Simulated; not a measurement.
The system is LiBr.

```
Br Li
1.0
     0.00000    2.75065    2.75065
     2.75065    0.00000    2.75065
     2.75065    2.75065    0.00000
Br Li
1 1
Direct
  0.50000 0.50000 0.50000
  0.00000 0.00000 0.00000
```

Base run:

| Item | Value |
| --- | --- |
| Program | unnamed code |
| Functional | PBE |
| Potentials or basis | all-electron PAW datasets made for the crystal |
| Cutoff | 180 eV (chosen from the basis error) |
| k mesh | 6 × 6 × 6 |
| Occupations | fermi-dirac, width 0.05 eV |
| Spin | no spin polarisation |

Its results: band gap on the k mesh 4.94 eV, direct; pressure 0.1 GPa.

**Question.** The run is repeated on the same cell with these changes: functional from PBE to HSE06; cutoff from 180 eV (chosen from the basis error) to 200 eV (chosen from the basis error). What comes out?

**Answer.** Band gap on the k mesh 6.16 eV, direct; pressure -0.4 GPa.

HSE06 gives the wider gap, since exact exchange removes part of the self-interaction.

Wall time of the runs with 2 atoms in the input: PBE single point, 1.9 s; HSE06 single point, 22 s. They ran on one thread of Arm Neoverse V1. The times give a sense of scale, and aren't a controlled comparison. The hosts were shared with other jobs. The program was a development build.
